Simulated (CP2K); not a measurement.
NaTiO2:

```
CELL_PARAMETERS angstrom
5.67240 0.00000 0.00000
4.87210 2.90496 0.00000
4.87210 1.34224 2.57627
ATOMIC_POSITIONS crystal
Ti 0.50000 0.50000 0.50000
Na 0.00000 0.00000 0.00000
O 0.23620 0.23620 0.23620
O 0.76380 0.76380 0.76380
```

The cell comes from a database or a generator and needn't be the stable form of this composition.

Base run:

| Quantity | Value |
| --- | --- |
| Program | CP2K 2026.2 |
| Functional | r2SCAN |
| Potentials or basis | POTENTIAL_UZH Ti GTH-PBE-q12, Na GTH-PBE-q9, O GTH-PBE-q6; TZVP-MOLOPT-PBE-GTH basis |
| Density cutoff | 19048 eV |
| k mesh | 10 × 10 × 10 |
| Occupations | fermi-dirac, width 0.05 eV |
| Spin | no spin polarisation |

Its results: band gap on the k mesh none (metal or under the smearing width); pressure -1.4 GPa; largest force 0.104 eV/Å.

Question: After a change of settings the same cell gave: band gap on the k mesh none (metal or under the smearing width); pressure 2.5 GPa; largest force 0.215 eV/Å. Which change was it?
A. functional from r2SCAN to vdW-DF2
B. functional from r2SCAN to LDA
C. functional from r2SCAN to PW91
D. functional from r2SCAN to PBEsol

Answer: C.

Caveats: the potentials were made for another functional, which shifts forces and pressure; the basis of atomic orbitals isn't converged, which shifts pressures, moduli and gaps; an odd number of electrons without spin polarisation forces a metal; a magnetic or distorted state may lie lower; semilocal functionals often make such compounds metallic where correlation or magnetic order opens a gap, which also shifts bond lengths.

Runs at the PBE level aren't shown here.

Run times: 6 timed runs behind this (inputs of 4 atoms) took 6.4 to 14 min of wall time each (median 7.1 min), on one thread of Arm Neoverse V1. Among them: LDA band structure, 6.4 min; PBEsol band structure, 6.7 min; vdW-DF2 single point, 7 min; PW91 single point, 7.1 min; r2SCAN band structure, 14 min. Launch command of the longest: `OMP_NUM_THREADS=1 cp2k.psmp -i natio2_bands.inp -o natio2_bands.out`. Each time covers all that its run computed. The hosts were shared with other jobs, which can slow a run.
